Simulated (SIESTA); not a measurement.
Crystal: SbAs.

```
Sb As
1.0
     2.03271    1.17359    3.71659
    -2.03271    1.17359    3.71659
     0.00000   -2.34718    3.71659
Sb As
1 1
Direct
  0.77090 0.77090 0.77090
  0.22910 0.22910 0.22910
```

The cell is a database's computed one.

Base run:

```yaml
Program: SIESTA 5.4.2
Functional: BLYP
Potentials_or_basis: PseudoDojo 0.4 standard (PBE files)
Basis: DZP (energy shift 0.002 Ry)
Grid_cutoff: 500 Ry
Energy_shift: 0.002 Ry
k_mesh: 8 × 8 × 8
Occupations: fermi-dirac, width 0.05 eV
Spin: no spin polarisation
```

Its results: band gap on the k mesh none (metal or under the smearing width); pressure 7.7 GPa; largest force 0.478 eV/Å.

**Question.** The run is repeated on the same cell with these changes: basis from DZP (energy shift 0.002 Ry) to DZP (energy shift 0.003 Ry; two zetas on semicore shells); energy shift from 0.002 Ry to 0.003 Ry. What comes out?

**Answer.** Band gap on the k mesh none (metal or under the smearing width); pressure 6.6 GPa; largest force 0.469 eV/Å.

Caveats: the potentials were made for another functional, which shifts forces and pressure; the basis of atomic orbitals isn't converged, which shifts pressures, moduli and gaps; semicore shells carry a single zeta, which can move pressures by several GPa and volumes by a few percent (some runs).

Not every run made on this cell is shown here.

Time and hardware: of two timed runs behind this (BLYP band structure; inputs of 2 atoms), the shorter took 32 s of wall time and the longer 33 s, on one thread of Arm Neoverse V1 or Intel Xeon Platinum 8488C (Sapphire Rapids). Launch command of the longer: `siesta SbAs.fdf > SbAs.out 2>&1`. The hosts were shared with other jobs, which can slow a run.
